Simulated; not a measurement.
AlRh:

```
Rh Al
1.0
     2.97732    0.00000    0.00000
     0.00000    2.97732    0.00000
     0.00000    0.00000    2.97732
Rh Al
1 1
Direct
  0.50000 0.50000 0.50000
  0.00000 0.00000 0.00000
```

The cell comes from a database or a generator and needn't be the stable form of this composition.

| Quantity | Value |
| --- | --- |
| Program | unnamed code |
| Task | relaxation of cell and atoms |
| Functional | PBEsol |
| Dispersion | D3(BJ) |
| Potentials or basis | built-in PAW |
| Cutoff | 420 eV (not typed: the program's choice for these potentials) |
| k mesh | 9 × 9 × 9 |
| Occupations | fermi-dirac, width 0.05 eV |
| Spin | no spin polarisation |

At the start: volume 13.20 Å³/atom.

**Question.** How do energy, volume and symmetry change on relaxing?

**Answer.** It ends after 5 steps and the volume is 12.74 Å³/atom (-3.4 %); space group Pm-3m (No. 221, to 0.05 Å).

Step by step:
| step | energy change (eV) | largest force (eV/Å) | volume (Å³) |
| --- | --- | --- | --- |
| 1 | 0.0000 | 0.0000 | 26.39 |
| 2 | -0.0214 | 0.0000 | 25.32 |
| 3 | -0.0221 | 0.0000 | 25.50 |
| 4 | -0.0221 | 0.0000 | 25.49 |
| 5 | -0.0217 | 0.0000 | 25.49 |

Final structure:
```xyz
2
Lattice="2.9428 0.0000 0.0000 0.0000 2.9428 0.0000 0.0000 0.0000 2.9428" Properties=species:S:1:pos:R:3 pbc="T T T"
Rh    1.4714    1.4714    1.4714
Al    0.0000    0.0000    0.0000
```

Caveat: the plane-wave basis is chosen anew once the cell has moved, so the energies of steps on either side of that aren't comparable; pairwise dispersion overbinds metals, which lowers pressure and volume; the PAW data sets come from PBE, with cores solved anew for the run's functional, which leaves a small shift of forces and pressure.

The PBEsol+D3(BJ) cell relaxation behind this (2 atoms in its input) took 2.5 s of wall time on 2 threads of Arm Neoverse V2, with a peak memory of 0.28 GiB. Command: `dft run input.yaml --threads 2 --pin off --max-ram 5632MiB --backend cpu --events-out ev --progress --plain --runs-dir out`. The host was shared with other jobs. The program was a development build.
